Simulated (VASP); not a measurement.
TlF, 2 atoms in the cell. Symmetry: Fm-3m, No. 225, cubic system. The conventional cell has a = 5.976 Å, b = 5.976 Å, c = 5.976 Å, α = 90.00°, β = 90.00°, γ = 90.00°. Tl (site symmetry m-3m) is surrounded by 6 F at 2.99 Å. Around F (site symmetry m-3m) lie 6 Tl at 2.99 Å. 

| Quantity | Value |
| --- | --- |
| Program | VASP 6.6.1 |
| Task | single point |
| Functional | PBE |
| Dispersion | D3(BJ) |
| Potentials or basis | VASP PAW PBE potentials, release 64 (Tl_d, F) |
| Cutoff | 520 eV |
| k mesh | 8 × 8 × 8 |
| Occupations | gaussian, width 0.05 eV |
| Spin | no spin polarisation |
| Dipole correction | no |
| Further INCAR settings | ALGO = Normal; EDIFF = 1e-06; NBANDS = 17 |

Potentials or basis: VASP PAW PBE potentials, release 64 (Tl_d, F).

Launch:

```console
$ cat potpaw_PBE.64/Tl_d/POTCAR potpaw_PBE.64/F/POTCAR > POTCAR
$ mpirun -np 1 vasp_std > vasp.out
```

Hardware: 1 thread of Intel(R) Xeon(R) Platinum 8559C (Emerald Rapids), with other jobs on the host.

Task: How long does it take, and how much memory?

Result: Run time: 21 s on 1 thread of Intel(R) Xeon(R) Platinum 8559C (Emerald Rapids), on a shared host, peak memory 0.21 GiB. Counts: scf iterations 14, k points 59.
